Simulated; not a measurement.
The following input was run with an electronic-structure code.

```yaml
crystal:
  lattice:
    - [0.0, 2.8887708573, 2.8887708573]
    - [2.8887708573, 0.0, 2.8887708573]
    - [2.8887708573, 2.8887708573, 0.0]
  atoms:
    - { symbol: Ga, position: [0.0, 0.0, 0.0] }
    - { symbol: As, position: [0.25, 0.25, 0.25] }
basis:
  ecutwfc: 500
kpoints:
  mp_grid: { grid: [8, 8, 8] }
hamiltonian:
  xc: r2scan
scf:
  occupations: { method: gaussian, width: 0.02 }
output:
  forces: true
  stress: true
  eigenvalues: true
```

Run as
```bash
dft run input.yaml --threads 1 --pin off --max-ram 2560MiB --backend cpu --events-out ev --progress --plain --runs-dir out
```

Method: DFT r2SCAN, scalar-relativistic, plane waves, PAW.

Part of what the program printed, abridged:

```
Pseudopotentials: kind: paw
Pseudopotential: Ga, paw, valence charge 13, recommended cutoff 500 eV (meta_gga)
Pseudopotential: As, paw, valence charge 15, recommended cutoff 500 eV (meta_gga)
Functional definition: r2SCAN
Crystal: 2 atoms, lattice volume = 48.214 Å³
Basis set: ecut = 500 eV, 1243 PW (Γ), exchange–correlation on 120×120×120 points (64 copies of the dense FFT grid, shifted against one another)
Bands: 18, of which v1, the nominal top of the filled ones, is band 14 counted from 1 (13 counted from 0)
Symmetry: 24 space group operations
Space group: F-43m (ITA 216), of the structure as read, at distance tolerance 3.6e-5 Å
k-points: 29 of 512 (time reversal used)
Initial density: superposition of atomic densities (neutral atoms: chi_scale 0, normalization atom), corrected by the library's trained network
Initial wavefunctions: pseudopotential atomic-orbital guess
Functional: x = r2scan, c = r2scan; τ floored in thin density (d = 2e-4 eV/Å³)
SCF iter   1: F=—  HF=-8655.714889 eV  |F-HF|=—  |Δ(HF+E_count)|=         —  Δρ=7.81e-3  dr2=1.09e-2  dr2_τ=3.45e-3  ethr=1.77e-3  ⟨swp⟩=6.0  Hψ=2462  notcnv=0
SCF iter   2: F=—  HF=-8655.721377 eV  |F-HF|=—  |Δ(HF+E_count)|=   6.49e-3  Δρ=1.65e-3  dr2=1.44e-3  dr2_τ=3.46e-5  ethr=3.89e-5  ⟨swp⟩=2.8  Hψ=1325  notcnv=0
SCF iter   3: F=—  HF=-8655.721078 eV  |F-HF|=—  |Δ(HF+E_count)|=   2.99e-4  Δρ=1.51e-3  dr2=4.14e-4  dr2_τ=3.75e-6  ethr=5.15e-6  ⟨swp⟩=2.0  Hψ=899  notcnv=0
SCF iter   4: F=—  HF=-8655.721260 eV  |F-HF|=—  |Δ(HF+E_count)|=   1.82e-4  Δρ=3.37e-4  dr2=3.76e-5  dr2_τ=5.45e-7  ethr=1.48e-6  ⟨swp⟩=3.0  Hψ=968  notcnv=0
SCF iter   5: F=—  HF=-8655.721247 eV  |F-HF|=—  |Δ(HF+E_count)|=   1.31e-5  Δρ=4.59e-5  dr2=9.25e-7  dr2_τ=1.35e-8  ethr=1.34e-7  ⟨swp⟩=2.0  Hψ=928  notcnv=0
SCF iter   6: F=-8655.721247 eV  HF=-8655.721247 eV  |F-HF|=8.95e-9  |Δ(HF+E_count)|=   2.32e-7  Δρ=1.05e-5  dr2=3.87e-8  dr2_τ=1.29e-9  ethr=3.57e-10  ⟨swp⟩=5.8  Hψ=2408  notcnv=0
SCF 1 converged in 6 iterations: F = -8655.721247 eV  dr2 = 3.87e-8
SCF converged after 6 iterations
Free energy (F): -8655.721247 eV
Harris-Foulkes:  -8655.721247 eV  (|F-HF|=8.95e-9)
Internal energy: -8655.721247 eV  (E = F + TS)
E sigma→0 (E₀):  -8655.721247 eV
Fermi energy:    7.332502 eV
--- Per-component energies (eV) ---
  E_band       = -351.857725
  E_kinetic    = 216.832650
  E_local      = -4013.046543  (includes V_loc(G=0)·N_el)
  E_nonlocal   = -242.808010
  E_hartree    = 2014.253824
  E_xc         = -135.655326
  E_vxc        = -142.599321  (∫ρ·V_xc dr)
  E_paw        = -3852.306815  (= ΣΔE_a)
  E_vpaw       = -206.221916  (= ΣTr[D̂ρ^β])
  E_aug_tail   = -0.000044  (compensation charges beyond the density's cutoff)
  E_vtau       = 7.485883  (kinetic-family band-sum trace: ∫τ·v_τ [+ j·A + Jᵃ·Aᵃ] dr)
  E_ewald      = -2640.880506
  E_core_change = -2.110478  (= ΣΔE_core)
  E_smearing   =  0.000000  (= −TS)
--- Forces (eV/Å), atoms counted from 1 ---
  atom   1  Ga     0.00000000     0.00000000     0.00000000
  atom   2  As     0.00000000     0.00000000     0.00000000
--- Stress (GPa, compression-positive) ---
       -3.690762       0.000000       0.000000
        0.000000      -3.690762       0.000000
        0.000000       0.000000      -3.690762
  P = ⅓ Tr σ = -3.6908 GPa (-36.908 kbar)
--- Band table (eV; the first three rows and the last of 29) ---
  k-point 0: bands = ["-28.6433", "-28.6433", "-28.6433", "-28.6330", "-28.6330", "-8.0568", "-8.0568", "-8.0568", "-7.9837", "-7.9837", "-5.6658", "7.0811", "7.0811", "7.0811", "7.5830", "11.1071", "11.1071", "11.1071"]
  k-point 1: bands = ["-28.6432", "-28.6432", "-28.6432", "-28.6330", "-28.6330", "-8.0680", "-8.0538", "-8.0538", "-7.9838", "-7.9838", "-5.4912", "5.1449", "6.8622", "6.8622", "8.7238", "11.4400", "11.4400", "11.5213"]
  k-point 2: bands = ["-28.6431", "-28.6429", "-28.6429", "-28.6330", "-28.6330", "-8.0928", "-8.0470", "-8.0470", "-7.9833", "-7.9833", "-5.0059", "3.0184", "6.4424", "6.4424", "8.6810", "11.9592", "11.9592", "13.2110"]
  k-point 28: bands = ["-28.6430", "-28.6426", "-28.6417", "-28.6331", "-28.6325", "-8.1430", "-8.0291", "-8.0177", "-7.9927", "-7.9800", "-3.2768", "0.5667", "3.7405", "3.9448", "11.7934", "12.1058", "12.7751", "13.5305"]
```

The calculation finished and met its thresholds.

Time: 4.1 s on 1 thread of Intel(R) Xeon(R) Platinum 8488C (Sapphire Rapids), on a shared host, peak memory 0.52 GiB.